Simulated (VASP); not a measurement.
# Bi2Te3 (Tellurobismuthite) (R-3m) in VASP: settings compared

One crystal, Bi2Te3 (Tellurobismuthite), is run at these levels: PBE, LDA, TB-mBJ; tasks: band structure.

All numbers are computed with VASP 6.6.1; they aren't measurements. Logs are shortened: lines on timing, memory, paths and dates and some standing lists are left out, and cuts for length are marked.

**The experiment to reproduce.**

“Vacancy and Antisite-Induced Ferromagnetism in Liquid-Phase Exfoliated Bi2Te3”, 2024, arxiv:2412.10539 quotes, for a bulk crystal of Bi2Te3: band gap 0.17 eV.

The results are compared with them further down.

### Step 1. Starting point

It takes space group R-3m (No. 166, trigonal). The conventional cell has a = 4.383 Å, b = 4.383 Å, c = 30.252 Å, α = 90.00°, β = 90.00°, γ = 120.00°. Bi (site symmetry 3m) has 6 Te at 3.06 to 3.24 Å as nearest neighbours. Te (site symmetry -3m) has 6 Bi at 3.24 Å as nearest neighbours. Around Te (site symmetry 3m) lie 3 Bi at 3.06 Å.

### Step 2. Band structure, PBE

File INCAR:

```
ALGO     = Normal         # electronic algorithm
EDIFF    = 1E-6           # SCF threshold, eV
ENCUT    = 520            # plane-wave cutoff, eV
GGA      = PE             # functional
ISIF     = 2              # what is computed and relaxed
ISMEAR   = 0              # smearing method
KPAR     = 4            
LASPH    = T              # aspherical terms in the spheres
LCHARG   = F              # write CHGCAR
LREAL    = F              # projectors in reciprocal space
LWAVE    = F              # write WAVECAR
NELM     = 80             # most SCF steps
PREC     = Accurate       # precision mode
SIGMA    = 0.03           # smearing width, eV
```

File KPOINTS:

```
k-points
0
Gamma
  4 4 4
```

File POSCAR:

```
Bi2Te3                                  
1.0
    2.1913939429      1.2652018828     10.0838518278
   -2.1913939429      1.2652018828     10.0838518278
    0.0000000000     -2.5304037657     10.0838518278
  Bi              Te            
     2     3
Direct
     0.3999745826766343    0.3999745826766343    0.3999745826766343
     0.6000254173233657    0.6000254173233657    0.6000254173233657
     0.0000000000000000    0.0000000000000000    0.0000000000000000
     0.2096369416397152    0.2096369416397152    0.2096369416397152
     0.7903630583602848    0.7903630583602848    0.7903630583602848
```

File KPOINTS_OPT:

```
explicit points
8
Reciprocal
 0.0000000000  0.0000000000  0.0000000000 1
 0.8229916075  0.5000000000  0.1770083925 1
 0.5000000000  0.1770083925 -0.1770083925 1
 0.5000000000  0.5000000000  0.0000000000 1
 0.5000000000  0.0000000000  0.0000000000 1
 0.8229916075  0.3385041962  0.3385041962 1
 0.6614958038  0.6614958038  0.1770083925 1
 0.6614958038  0.3385041962  0.0000000000 1
```

Potentials or basis: VASP PAW PBE potentials, release 64 (Bi_d, Te).

Launch:

```bash
cat potpaw_PBE.64/Bi_d/POTCAR potpaw_PBE.64/Te/POTCAR > POTCAR
mpirun -np 4 vasp_std > vasp.out
```

OUTCAR:

```text
EDIFF = 1E-6
   ENCUT = 520
   GGA = PE
   ISIF = 2
   ISMEAR = 0
   LASPH = T
   LREAL = F
   NELM = 80
   PREC = Accurate

 ion  position               nearest neighbor table
   1  0.400  0.400  0.400-   5 3.06   5 3.06   5 3.06   3 3.24   3 3.24   3 3.24
   2  0.600  0.600  0.600-   4 3.06   4 3.06   4 3.06   3 3.24   3 3.24   3 3.24
   3  0.000  0.000  0.000-   2 3.24   1 3.24   2 3.24   2 3.24   1 3.24   1 3.24
   4  0.210  0.210  0.210-   2 3.06   2 3.06   2 3.06   5 3.63   5 3.63   5 3.63
   5  0.790  0.790  0.790-   1 3.06   1 3.06   1 3.06   4 3.63   4 3.63   4 3.63

  LATTYP: Found a trigonal (rhomboedric) cell.
 ALAT       =    10.3964903166
 COS(alpha) =     0.9111418223

  Lattice vectors:

 A1 = (   2.1913939429,   1.2652018828,  10.0838518278)
 A2 = (  -2.1913939429,   1.2652018828,  10.0838518278)
 A3 = (   0.0000000000,  -2.5304037657,  10.0838518278)

Analysis of symmetry for initial positions (statically):
=====================================================================
 Subroutine PRICEL returns:
 Original cell was already a primitive cell.

 Routine SETGRP: Setting up the symmetry group for a
 trigonal (rhombohedral) supercell.

 Subroutine GETGRP returns: Found 12 space group operations
 (whereof 12 operations were pure point group operations)
 out of a pool of 12 trial point group operations.

The static configuration has the point symmetry D_3d.

Analysis of symmetry for dynamics (positions and initial velocities):
=====================================================================
 Subroutine PRICEL returns:
 Original cell was already a primitive cell.

 Routine SETGRP: Setting up the symmetry group for a
 trigonal (rhombohedral) supercell.

 Subroutine GETGRP returns: Found 12 space group operations
 (whereof 12 operations were pure point group operations)
 out of a pool of 12 trial point group operations.

The dynamic configuration has the point symmetry D_3d.

 Subroutine INISYM returns: Found 12 space group operations
 (whereof 12 operations are pure point group operations),
 and found     1 'primitive' translations

----------------------------------------------------------------------------------------

                                     Primitive cell

  volume of cell :     167.7482

  direct lattice vectors                    reciprocal lattice vectors
     2.191393943  1.265201883 10.083851828     0.228165274  0.131731283  0.033056151
    -2.191393943  1.265201883 10.083851828    -0.228165274  0.131731283  0.033056151
     0.000000000 -2.530403766 10.083851828     0.000000000 -0.263462565  0.033056151

  length of vectors
    10.396490317 10.396490317 10.396490317     0.265528214  0.265528214  0.265528214

  position of ions in fractional coordinates (direct lattice)
     0.399974583  0.399974583  0.399974583
     0.600025417  0.600025417  0.600025417
     0.000000000  0.000000000  0.000000000
     0.209636942  0.209636942  0.209636942
     0.790363058  0.790363058  0.790363058

  ion indices of the primitive-cell ions
   primitive index   ion index
                 1           1
                 2           2
                 3           3
                 4           4
                 5           5

----------------------------------------------------------------------------------------

 KPOINTS: k-points

Automatic generation of k-mesh.
 Grid dimensions read from file:
 generate k-points for:    4    4    4

 Generating k-lattice:

  Cartesian coordinates                     Fractional coordinates (reciprocal lattice)
     0.057041319  0.032932821  0.008264038     0.250000000  0.000000000  0.000000000
    -0.057041319  0.032932821  0.008264038     0.000000000  0.250000000  0.000000000
     0.000000000 -0.065865641  0.008264038     0.000000000  0.000000000  0.250000000

  Length of vectors
     0.066382053  0.066382053  0.066382053

  Shift w.r.t. Gamma in fractional coordinates (k-lattice)
     0.000000000  0.000000000  0.000000000

 Subroutine IBZKPT returns following result:
 ===========================================

 Found     13 irreducible k-points:

 Following reciprocal coordinates:
            Coordinates               Weight
  0.000000  0.000000  0.000000      1.000000
  0.250000  0.000000  0.000000      6.000000
  0.500000  0.000000  0.000000      3.000000
  0.250000  0.250000  0.000000      6.000000
  0.500000  0.250000  0.000000     12.000000
 -0.250000  0.250000  0.000000      6.000000
  0.500000  0.500000  0.000000      3.000000
  0.250000  0.250000  0.250000      2.000000
  0.500000  0.250000  0.250000      6.000000
 -0.250000  0.250000  0.250000      6.000000
  0.500000  0.500000  0.250000      6.000000
 -0.250000  0.500000  0.250000      6.000000
  0.500000  0.500000  0.500000      1.000000
   k-points           NKPTS =     13   k-points in BZ     NKDIM =     13   number of bands    NBANDS=     28
   number of dos      NEDOS =    301   number of ions     NIONS =      5
   total plane-waves  NPLWV = 512000
   dimension x,y,z NGX =    80 NGY =   80 NGZ =   80
   dimension x,y,z NGXF=   160 NGYF=  160 NGZF=  160
   ions per type =               2   3
   NGX,Y,Z   is equivalent  to a cutoff of  12.79, 12.79, 12.79 a.u.
   NGXF,Y,Z  is equivalent  to a cutoff of  25.58, 25.58, 25.58 a.u.
 SYSTEM =  unknown system
   PREC   = accura    normal or accurate (medium, high low for compatibility)
   ISTART =      0    job   : 0-new  1-cont  2-samecut
   ICHARG =      2    charge: 1-file 2-atom 10-const
   ISPIN  =      1    spin polarized calculation?
   LNONCOLLINEAR =      F non collinear calculations
   LSORBIT =      F    spin-orbit coupling
   LASPH  =      T    aspherical Exc in radial PAW
   ENCUT  =  520.0 eV  38.22 Ry    6.18 a.u.  19.33 19.33 19.33*2*pi/ulx,y,z
   NELM   =     80;   NELMIN=  2; NELMDL= -5     # of ELM steps
   EDIFF  = 0.1E-05   stopping-criterion for ELM
   LREAL  =      F    real-space projection
   EDIFFG = 0.1E-04   stopping-criterion for IOM
   NSW    =      0    number of steps for IOM
   IBRION =     -1    ionic relax: 0-MD 1-quasi-New 2-CG
   NFREE  =      0    steps in history (QN), initial steepest desc. (CG)
   ISIF   =      2    stress and relaxation
   ISYM   =      2    0-nonsym 1-usesym 2-fastsym
   POTIM  = 0.5000    time-step for ionic-motion
   TEBEG  =    0.0;   TEEND  =   0.0 temperature during run
   PSTRESS=    0.0 pullay stress
   NELECT =      48.0000    total number of electrons
   NUPDOWN=      -1.0000    fix difference up-down
   EMIN   =  10.00;   EMAX   =-10.00  energy-range for DOS
   EFERMI =   0.00;   METHOD = LEGACY
   ISMEAR =     0;   SIGMA  =   0.03  broadening in eV -4-tet -1-fermi 0-gaus
   EFERMI_NEDOS =   21; number of points for ismear=-14 and -15
   IALGO  =     38    algorithm
   IMIX   =      4    mixing-type and parameters
     AMIX     =   0.40;   BMIX     =  1.00
     AMIX_MAG =   1.60;   BMIX_MAG =  1.00
  volume/ion in A,a.u.               =      33.55       226.40
  Fermi-wavevector in a.u.,A,eV,Ry     =   1.078788  2.038613 15.834222  1.163783
  Thomas-Fermi vector in A             =   2.214735
   LORBIT       =      0    0 simple, 1 ext, 2 COOP (PROOUT), +10 PAW based schemes
   GGA     = PE    functional components
   LHFCALC =     F    Hartree Fock is set to
   AEXX    =    0.0000 exact exchange contribution
   IVDW    =     0    specifies the selected vdW correction
   LEPSILON=     F    determine dielectric tensor
   LRPA    =     F    only Hartree local field effects (RPA)
 non-spin polarized calculation
 Gauss-broadening in eV      SIGMA  =   0.03
  energy-cutoff  :      520.00
  volume of cell :      167.75
 maximum number of plane-waves:      4526
 NGX is ok and might be reduce to    80
   NGX = 39   NGY = 39   NGZ = 39

 number of electron      48.0000007 magnetization

 Free energy of the ion-electron system (eV)
  ---------------------------------------------------
  ext. energy  EPLUGINS =         0.00000000
  ---------------------------------------------------
  free energy    TOTEN  =       -18.31661046 eV

  energy without entropy =      -18.31661046  energy(sigma->0) =      -18.31661046

 E-fermi :   6.4674     XC(G=0):  -9.3711

 val. band max:        6.3331092615   @ k =   0.0000   0.0000   0.0000
 cond. band min:       6.5914332698   @ k =   0.0000   0.0000   0.0000
 fundamental gap:      0.2583240083
 Fermi energy:         6.4674151505

 k-point     1 :       0.0000    0.0000    0.0000
  band No.  band energies     occupation
      1     -16.8860      2.00000
      2     -16.8860      2.00000
      3     -16.8845      2.00000
      4     -16.8845      2.00000
      5     -16.8734      2.00000
      6     -16.8720      2.00000
[... 20 lines left out ...]
     27       6.9564      0.00000
     28       8.2724      0.00000

 k-point     2 :       0.2500    0.0000    0.0000
  band No.  band energies     occupation
      1     -16.8904      2.00000
      2     -16.8883      2.00000
      3     -16.8807      2.00000
      4     -16.8792      2.00000
      5     -16.8746      2.00000
      6     -16.8725      2.00000
[... 20 lines left out ...]
     27       7.8056      0.00000
     28       8.8438      0.00000

 k-point     3 :       0.5000    0.0000    0.0000
  band No.  band energies     occupation
      1     -16.8959      2.00000
      2     -16.8930      2.00000
      3     -16.8787      2.00000
      4     -16.8774      2.00000
      5     -16.8760      2.00000
      6     -16.8751      2.00000
[... 20 lines left out ...]
     27       9.1091      0.00000
     28       9.1634      0.00000

 k-point     4 :       0.2500    0.2500    0.0000
  band No.  band energies     occupation
      1     -16.8904      2.00000
      2     -16.8883      2.00000
      3     -16.8807      2.00000
      4     -16.8792      2.00000
      5     -16.8746      2.00000
      6     -16.8726      2.00000
[... 20 lines left out ...]
     27       8.3521      0.00000
     28       8.7605      0.00000

 k-point     5 :       0.5000    0.2500    0.0000
  band No.  band energies     occupation
      1     -16.8904      2.00000
      2     -16.8892      2.00000
      3     -16.8820      2.00000
      4     -16.8797      2.00000
      5     -16.8733      2.00000
      6     -16.8732      2.00000
[... 20 lines left out ...]
     27       8.5319      0.00000
     28       9.6018      0.00000

 k-point     6 :      -0.2500    0.2500    0.0000
  band No.  band energies     occupation
      1     -16.8905      2.00000
      2     -16.8891      2.00000
      3     -16.8820      2.00000
      4     -16.8797      2.00000
      5     -16.8733      2.00000
      6     -16.8732      2.00000
[... 122 lines left out ...]
      5     -16.8760      2.00000
      6     -16.8751      2.00000
[... 20 lines left out ...]
     27       8.0774      0.00000
     28       8.9488      0.00000

 k-point    11 :       0.5000    0.5000    0.2500
  band No.  band energies     occupation
      1     -16.8904      2.00000
      2     -16.8883      2.00000
      3     -16.8807      2.00000
      4     -16.8792      2.00000
      5     -16.8746      2.00000
      6     -16.8726      2.00000
[... 20 lines left out ...]
     27       8.6472      0.00000
     28       8.9298      0.00000

 k-point    12 :      -0.2500    0.5000    0.2500
  band No.  band energies     occupation
      1     -16.8904      2.00000
      2     -16.8892      2.00000
      3     -16.8821      2.00000
      4     -16.8797      2.00000
      5     -16.8733      2.00000
      6     -16.8733      2.00000
[... 20 lines left out ...]
     27       8.4986      0.00000
     28       9.1878      0.00000

 k-point    13 :       0.5000    0.5000    0.5000
  band No.  band energies     occupation
      1     -16.8860      2.00000
      2     -16.8860      2.00000
      3     -16.8845      2.00000
      4     -16.8845      2.00000
      5     -16.8733      2.00000
      6     -16.8721      2.00000
[... 20 lines left out ...]
     27       7.4525      0.00000
     28       7.9795      0.00000

------------------------ aborting loop because EDIFF is reached ----------------------------------------

  FORCE on cell =-STRESS in cart. coord.  units (eV):
  Direction    XX          YY          ZZ          XY          YZ          ZX
  --------------------------------------------------------------------------------------
  -------------------------------------------------------------------------------------
  Total        2.5426701      2.5426701      2.5570740      0.0000000     -0.0000000     -0.0000000
  in kB       24.2852513     24.2852513     24.4228248      0.0000000     -0.0000000     -0.0000000
  external PRESSURE =      24.3311091 kB  Pullay stress =       0.0000000 kB

 VOLUME and BASIS-vectors are now :
 -----------------------------------------------------------------------------
  energy-cutoff  :      520.00
  volume of cell :      167.75
      direct lattice vectors                 reciprocal lattice vectors
     2.191393943  1.265201883 10.083851828     0.228165274  0.131731283  0.033056151
    -2.191393943  1.265201883 10.083851828    -0.228165274  0.131731283  0.033056151
     0.000000000 -2.530403766 10.083851828     0.000000000 -0.263462565  0.033056151

 POSITION                                       TOTAL-FORCE (eV/Angst)
 -----------------------------------------------------------------------------------
      0.00000     -0.00000     12.09985         0.000000      0.000000     -0.037375
      0.00000     -0.00000     18.15170         0.000000     -0.000000      0.037375
      0.00000      0.00000      0.00000        -0.000000     -0.000000     -0.000000
      0.00000     -0.00000      6.34184         0.000000      0.000000     -0.046989
      0.00000     -0.00000     23.90971         0.000000     -0.000000      0.046989
 -----------------------------------------------------------------------------------
    total drift:                               -0.000000     -0.000000      0.000000

  FREE ENERGIE OF THE ION-ELECTRON SYSTEM (eV)
  ---------------------------------------------------
  free  energy   TOTEN  =       -18.3166104569 eV

  energy  without entropy=      -18.3166104569  energy(sigma->0) =      -18.31661046
```

Wall time 97 s (4 MPI ranks of AMD EPYC 9R45 (Zen 5), shared host); peak memory 0.93 GiB.

Results:

```
Free energy             : -18.3166 eV
Pressure                : 2.4 GPa
Largest force           : 0.047 eV/Å
Band gap on the k mesh  : 0.26 eV, direct
Band gap along the path : 0.26 eV, direct
```

Forces on the atoms (eV/Å):
```
Bi   0.000  0.000 -0.037
Bi   0.000  0.000  0.037
Te   0.000  0.000  0.000
Te   0.000  0.000 -0.047
Te   0.000  0.000  0.047
```

Levels at points of the mesh, in eV from the valence-band top:
```csv
k point,band 20,band 21,band 22,band 23,band 24,band 25,band 26,band 27,band 28
"(0.00, 0.00, 0.00)",-1.76,-1.76,-0.91,-0.91,0.00,0.26,0.62,0.62,1.94
"(0.50, 0.00, 0.00)",-3.22,-2.97,-2.42,-0.93,-0.51,0.57,1.07,2.78,2.83
"(0.50, 0.50, 0.00)",-2.41,-2.02,-1.82,-1.58,-0.93,0.90,1.50,2.08,2.69
"(0.50, 0.50, 0.50)",-1.47,-1.47,-1.20,-1.20,-0.42,0.80,1.12,1.12,1.65
```

Caveat: spin-orbit coupling is left out, which as a rule narrows the gap of such compounds by several tenths of an eV.

(Continued in part 2 of 3.)
